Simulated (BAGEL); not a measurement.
# C5H6 (cyclopentadiene): HF/3-21G (density fitting with cc-pvqz-jkfit)

What is the energy change on altering one bond length of C5H6 (cyclopentadiene) at HF/3-21G (density fitting with cc-pvqz-jkfit)? 

The calculation is run with BAGEL 1.2.2.

1 further run of the same task is left out (set aside as unsound or not needed).

**Measured values to compare with.**

From NIST CCCBDB, for the gas: dipole moment 0.42 D.

How close the calculation comes is told below.

### 1 The system as given

C5H6: 11 atoms, total charge 0, spin state singlet. SMILES: `C1=CCC=C1`. The coordinates come from a PBE0-D4/def2-TZVP relaxation.

Bond lengths: C1–C2 1.342 Å, C2–C3 1.493 Å, C3–C4 1.493 Å, C1–C5 1.460 Å, C4–C5 1.342 Å, C1–H6 1.082 Å, C2–H7 1.081 Å, C3–H8 1.098 Å, C3–H9 1.098 Å, C4–H10 1.081 Å, C5–H11 1.082 Å. Some angles: C1–C2–C3 109.1°, C2–C1–C5 109.2°, C2–C3–C4 103.4°, C3–C4–C5 109.1°, C1–C5–C4 109.2°, C1–C2–H7 126.8°, C3–C2–H7 124.1°, C2–C1–H6 126.1°, C5–C1–H6 124.7°, C2–C3–H8 112.0°.

### 2 The energy at HF/3-21G (density fitting with cc-pvqz-jkfit)

Input file hf.json:

```json
{ "bagel" : [

{
  "title" : "molecule",
  "basis" : "3-21g",
  "df_basis" : "cc-pvqz-jkfit",
  "angstrom" : true,
  "geometry" : [
    { "atom" : "C", "xyz" : [   -1.190900,    0.435600,   -0.253200 ] },
    { "atom" : "C", "xyz" : [   -0.728000,    0.015400,    0.934400 ] },
    { "atom" : "C", "xyz" : [    0.696000,   -0.404800,    0.781800 ] },
    { "atom" : "C", "xyz" : [    0.975900,   -0.162000,   -0.664000 ] },
    { "atom" : "C", "xyz" : [   -0.129400,    0.325400,   -1.248800 ] },
    { "atom" : "H", "xyz" : [   -2.189500,    0.800700,   -0.455900 ] },
    { "atom" : "H", "xyz" : [   -1.275300,   -0.023600,    1.866100 ] },
    { "atom" : "H", "xyz" : [    0.845500,   -1.456900,    1.058000 ] },
    { "atom" : "H", "xyz" : [    1.366100,    0.173100,    1.432000 ] },
    { "atom" : "H", "xyz" : [    1.927600,   -0.357200,   -1.138600 ] },
    { "atom" : "H", "xyz" : [   -0.232600,    0.597500,   -2.291400 ] }
  ]
},
{ "title" : "hf" },
{ "title" : "print", "file" : "orbitals.molden", "orbitals" : true }

]}
```

Command:

```sh
$ BAGEL_NUM_THREADS=1 BAGEL hf.json > hf.out
```

Output:

```text
* using 1 threads per process

  ===============================================================
  ===============================================================

  *** Geometry ***

  { "atom" : "C", "xyz" : [     -2.250475,      0.823165,     -0.478479 ] },
  { "atom" : "C", "xyz" : [     -1.375721,      0.029102,      1.765760 ] },
  { "atom" : "C", "xyz" : [      1.315249,     -0.764961,      1.477388 ] },
  { "atom" : "C", "xyz" : [      1.844184,     -0.306136,     -1.254778 ] },
  { "atom" : "C", "xyz" : [     -0.244531,      0.614917,     -2.359890 ] },
  { "atom" : "H", "xyz" : [     -4.137555,      1.513104,     -0.861526 ] },
  { "atom" : "H", "xyz" : [     -2.409968,     -0.044598,      3.526418 ] },
  { "atom" : "H", "xyz" : [      1.597763,     -2.753142,      1.999330 ] },
  { "atom" : "H", "xyz" : [      2.581555,      0.327112,      2.706088 ] },
  { "atom" : "H", "xyz" : [      3.642636,     -0.675010,     -2.151642 ] },
  { "atom" : "H", "xyz" : [     -0.439550,      1.129111,     -4.330118 ] },

  Number of auxiliary basis functions:      836

  Since a DF basis is specified, we compute 2- and 3-index integrals:
    o Being stored without compression. Storage requirement is 0.022 GB

  Number of basis functions:       57
  Number of electrons      :       36

    * METHOD: MOLECULE                             0.62

  *** RHF ***

  === Nuclear Repulsion ===
   157.4139123240

      * DIIS with orbital gradients will be used.

  === RHF iteration (3-21g) ===
      0       -191.62831516          0.01649775           0.07
      1       -191.70707417          0.00419117           0.08
      2       -191.71406232          0.00160261           0.07
      3       -191.71494730          0.00026137           0.06
      4       -191.71497634          0.00011100           0.06
      5       -191.71498356          0.00002090           0.08
      6       -191.71498400          0.00000556           0.09
      7       -191.71498403          0.00000167           0.07
      8       -191.71498403          0.00000023           0.08
      9       -191.71498403          0.00000008           0.08
     10       -191.71498403          0.00000002           0.09
     11       -191.71498403          0.00000001           0.09
    * SCF iteration converged.

    * Permanent dipole moment:
           (   -0.109732,     0.063901,    -0.124097) a.u.

    * METHOD: HF                                   1.13

    * METHOD: PRINT                                0.01

  ===============================================================
```

Wall time 2.6 s (1 thread of Intel Xeon 6975P-C (Granite Rapids), shared host); peak memory 0.12 GiB.

### 3 The distorted shape, same level

Input file calc.json:

```json
{ "bagel": [

{
  "title": "molecule",
  "basis": "3-21g",
  "df_basis": "cc-pvqz-jkfit",
  "angstrom": true,
  "geometry": [
    { "atom": "C", "xyz": [   -1.175422,    0.394790,   -0.096830 ] },
    { "atom": "C", "xyz": [   -0.712522,   -0.025410,    1.090770 ] },
    { "atom": "C", "xyz": [    0.711478,   -0.445610,    0.938170 ] },
    { "atom": "C", "xyz": [    0.991378,   -0.202810,   -0.507630 ] },
    { "atom": "C", "xyz": [   -0.113922,    0.284590,   -1.092430 ] },
    { "atom": "H", "xyz": [   -2.174022,    0.759890,   -0.299530 ] },
    { "atom": "H", "xyz": [   -1.259822,   -0.064410,    2.022470 ] },
    { "atom": "H", "xyz": [    0.860978,   -1.497710,    1.214370 ] },
    { "atom": "H", "xyz": [    1.381578,    0.132290,    1.588370 ] },
    { "atom": "H", "xyz": [    1.943078,   -0.398010,   -0.982230 ] },
    { "atom": "H", "xyz": [   -0.232600,    0.597500,   -2.291400 ] }
  ]
},
{ "title": "hf" },
{ "title": "print", "file": "orbitals.molden", "orbitals": true }

]}
```

Command:

```sh
$ BAGEL_NUM_THREADS=1 BAGEL calc.json > calc.out
```

Output:

```text
* using 1 threads per process

  ===============================================================
  ===============================================================

  *** Geometry ***

  { "atom" : "C", "xyz" : [     -2.221226,      0.746045,     -0.182982 ] },
  { "atom" : "C", "xyz" : [     -1.346471,     -0.048018,      2.061257 ] },
  { "atom" : "C", "xyz" : [      1.344499,     -0.842081,      1.772884 ] },
  { "atom" : "C", "xyz" : [      1.873433,     -0.383255,     -0.959282 ] },
  { "atom" : "C", "xyz" : [     -0.215281,      0.537797,     -2.064394 ] },
  { "atom" : "H", "xyz" : [     -4.108306,      1.435984,     -0.566030 ] },
  { "atom" : "H", "xyz" : [     -2.380719,     -0.121717,      3.821914 ] },
  { "atom" : "H", "xyz" : [      1.627013,     -2.830262,      2.294827 ] },
  { "atom" : "H", "xyz" : [      2.610804,      0.249992,      3.001584 ] },
  { "atom" : "H", "xyz" : [      3.671885,     -0.752130,     -1.856146 ] },
  { "atom" : "H", "xyz" : [     -0.439550,      1.129111,     -4.330118 ] },

  Number of auxiliary basis functions:      836

  Since a DF basis is specified, we compute 2- and 3-index integrals:
    o Being stored without compression. Storage requirement is 0.022 GB

  Number of basis functions:       57
  Number of electrons      :       36

    * METHOD: MOLECULE                             0.56

  *** RHF ***

  === Nuclear Repulsion ===
   156.7457528925

      * DIIS with orbital gradients will be used.

  === RHF iteration (3-21g) ===
      0       -191.61223340          0.01648528           0.09
      1       -191.69075659          0.00424946           0.08
      2       -191.69792523          0.00161867           0.07
      3       -191.69883576          0.00019672           0.07
      4       -191.69885888          0.00010630           0.07
      5       -191.69886436          0.00002312           0.07
      6       -191.69886489          0.00000833           0.07
      7       -191.69886494          0.00000322           0.06
      8       -191.69886495          0.00000149           0.06
      9       -191.69886495          0.00000057           0.06
     10       -191.69886495          0.00000025           0.06
     11       -191.69886495          0.00000007           0.06
     12       -191.69886495          0.00000003           0.07
     13       -191.69886495          0.00000001           0.07
    * SCF iteration converged.

    * Permanent dipole moment:
           (   -0.109801,     0.073199,    -0.164445) a.u.

    * METHOD: HF                                   1.13

    * METHOD: PRINT                                0.01

  ===============================================================
```

Run time: 2.7 s. Hardware: 1 thread of Intel Xeon 6975P-C (Granite Rapids), shared host; peak memory 0.12 GiB.

### 4 What came out

Level: HF/3-21G (density fitting with cc-pvqz-jkfit).

| quantity | value |
| --- | --- |
| first shape: total energy | -191.71498 Eh |
| first shape: dipole moment | 0.45 D |
| first shape: HOMO energy | -8.35 eV |
| first shape: LUMO energy | 3.74 eV |
| first shape: HOMO–LUMO gap | 12.09 eV |
| distorted shape: total energy | -191.69886 Eh |
| distorted shape: dipole moment | 0.54 D |
| distorted shape: HOMO energy | -8.39 eV |
| distorted shape: LUMO energy | 3.72 eV |
| distorted shape: HOMO–LUMO gap | 12.10 eV |
| energy change with the C5–H11 bond stretched from 1.082 to 1.245 Å | 0.439 eV |

What this shows: With the C5–H11 bond stretched from 1.082 to 1.245 Å the energy rises by 0.44 eV (42.3 kJ/mol). The first shape isn't relaxed at this level, so the change isn't measured from a minimum. Experiment gives 0.42 D for the dipole moment (NIST CCCBDB), so the computed value is 0.03 D (7 %) too high.
